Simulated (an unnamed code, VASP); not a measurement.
This is a calculation of NiH2O2 for the unnamed code.

input.yaml

```yaml
crystal:
  lattice:
    - [3.1881253731, 0.0, 0.0]
    - [-1.5940626866, 2.7609975636, 0.0]
    - [0.0, 0.0, 4.6963366601]
  atoms:
    - { symbol: Ni, position: [0.0, 0.0, 0.0], spin: 1.0 }
    - { symbol: O, position: [0.6666666667, 0.3333333333, 0.7847] }
    - { symbol: O, position: [0.3333333333, 0.6666666667, 0.2153] }
    - { symbol: H, position: [0.6666666667, 0.3333333333, 0.5463] }
    - { symbol: H, position: [0.3333333333, 0.6666666667, 0.4537] }
hamiltonian:
  xc: pbesol
  pseudopotentials: { kind: paw }
magnetization:
  spin_polarized: true
kpoints:
  mp_grid: { grid: [10, 10, 6] }
scf:
  occupations: { method: fermi_dirac, width: 0.05 }
output:
  forces: true
  stress: true
  eigenvalues: true
```

Potentials or basis: unnamed-code PAW.

Launch:

```console
$ dft run input.yaml --threads 1 --pin off --max-ram 3584MiB --backend cpu --events-out ev --progress --plain --runs-dir out
```

**Question.** Set up the same calculation for VASP 6.6.1. Potentials there: VASP PAW PBE potentials, release 64 (Ni, O, H).

**Answer.** As run (the cutoff follows the program's own potentials):

Contents of INCAR:

```
  ALGO = Normal
  EDIFF = 1E-7
  ENCUT = 520
  GGA = PS
  ISIF = 2
  ISMEAR = -1
  ISPIN = 2
  KPAR = 2
  LASPH = True
  LCHARG = False
  LMAXMIX = 4
  LORBIT = 11
  LREAL = False
  LWAVE = False
  MAGMOM = 1 0 0 0 0
  NBANDS = 24
  NELM = 150
  PREC = Accurate
  SIGMA = 0.05
```

The input KPOINTS:

```
k-points
0
Gamma
  10 10 6
```

File POSCAR:

```
NiH2O2
1.0
    3.1881253731      0.0000000000      0.0000000000
   -1.5940626866      2.7609975636      0.0000000000
    0.0000000000      0.0000000000      4.6963366601
Ni O H
1 2 2
Direct
    0.0000000000      0.0000000000      0.0000000000
    0.6666666667      0.3333333333      0.7847000000
    0.3333333333      0.6666666667      0.2153000000
    0.6666666667      0.3333333333      0.5463000000
    0.3333333333      0.6666666667      0.4537000000
```

Potentials or basis: VASP PAW PBE potentials, release 64 (Ni, O, H).

Run with:

```sh
$ cat potpaw_PBE.64/Ni/POTCAR potpaw_PBE.64/O/POTCAR potpaw_PBE.64/H/POTCAR > POTCAR
$ mpirun -np 2 vasp_std > vasp.out
```

Both were run:

|  | VASP | unnamed code | unnamed code less VASP |
| --- | --- | --- | --- |
| gap on the k mesh at the Fermi level (eV) | 0.75 | 0.79 | +0.036 |
| least direct gap on the mesh (eV) | 1.12 | 1.13 | +0.007 |
| pressure (GPa) | -19.0 | -19.1 | -0.05 |
| largest component of the traceless stress (GPa) | 21.39 | 21.95 | +0.563 |
| rms of the force components (eV/Å) | 1.804 | 1.845 | +0.0403 |
| net moment per atom (μB) | 0.40 | 0.40 | 0.000 |
| size of the moment on the site where the two differ most (μB) | 0.17 | 0.10 | -0.069 |

Site moments also hang on the region over which each program counts them. Atom by atom the forces differ by 0.041 eV/Å (rms over components). The two sets of potentials don't hold the same shells in valence.

Caveats: a cell with one magnetic atom can't hold antiferromagnetic order, which such compounds often take; the PAW data sets were made with another functional, which shifts forces and pressure a little (VASP); the pressure holds a Pulay correction of +0.7 GPa for the finite cutoff (unnamed code); the PAW data sets come from PBE, with cores solved anew for the run's functional, which leaves a small shift of forces and pressure (unnamed code); forces of over 1 eV/Å show positions far from the minimum, so gaps and moduli don't describe the material at rest (unnamed code). A k mesh can miss the band edges.

Run times:

- unnamed code: 10 s of wall time on 1 thread of an Intel Xeon at 2.3 GHz, started by `dft run input.yaml --threads 1 --pin off --max-ram 3584MiB --backend cpu --events-out ev --progress --plain --runs-dir out`.

Each time is that of a single run on a shared host, so it is rough. A time includes anything else that the run computed. The unnamed code was a development build.
